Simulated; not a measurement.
SnSeS: the effect of functional

The system is SnSeS.

```
Sn Se S
1.0
     3.78511    0.00000    0.00000
    -1.89255    3.27800    0.00000
     0.00000    0.00000    6.40617
Sn Se S
1 1 1
Direct
  0.33333 0.66667 0.00765
  0.00000 0.00000 0.75771
  0.66667 0.33333 0.23464
```

The cell comes from a database or a generator and needn't be the stable form of this composition.

The cell isn't the ideal one: volume scaled by 1.02.

Alike in all runs:

* Program: an electronic-structure code
* Task: single point
* Potentials or basis: all-electron LAPW, scalar-relativistic
* Cutoff: 232 eV (chosen from the basis error)
* Basis error allowed: 0.002 eV/atom
* k mesh: 8 × 8 × 4
* Occupations: fermi-dirac, width 0.05 eV
* Spin: no spin polarisation

**Question.** One run gave: gap on the mesh 0.81 eV; pressure -3.5 GPa; largest force 0.26 eV/Å. Which functional did it use?
A. LDA
B. r2SCAN
C. PBEsol

**Answer.** A.

```csv
functional,gap on the mesh (eV),pressure (GPa),largest force (eV/Å)
LDA,0.81,-3.5,0.26
PBEsol,0.89,-1.9,0.14
r2SCAN,1.25,-1.4,0.21
```

Caveats: spin-orbit coupling is left out, which moves the levels of the heavy elements; this functional lacks dispersion, which binds the layers, so the pressure and a relaxed spacing across them are unreliable (some runs).

A k mesh can miss the band edges.

Runs at the PBE level aren't shown here.

Wall times with 3 atoms in the input: LDA single point, 17 s; PBEsol single point, 18 s; r2SCAN single point, 21 s. They ran on 2 threads of Arm Neoverse V2. Launch command: `dft run input.yaml --threads 2 --pin off --max-ram 6144MiB --backend cpu --events-out ev --progress --plain --runs-dir out`. This isn't a like-for-like benchmark. The hosts were shared with other jobs. The program was a development build.
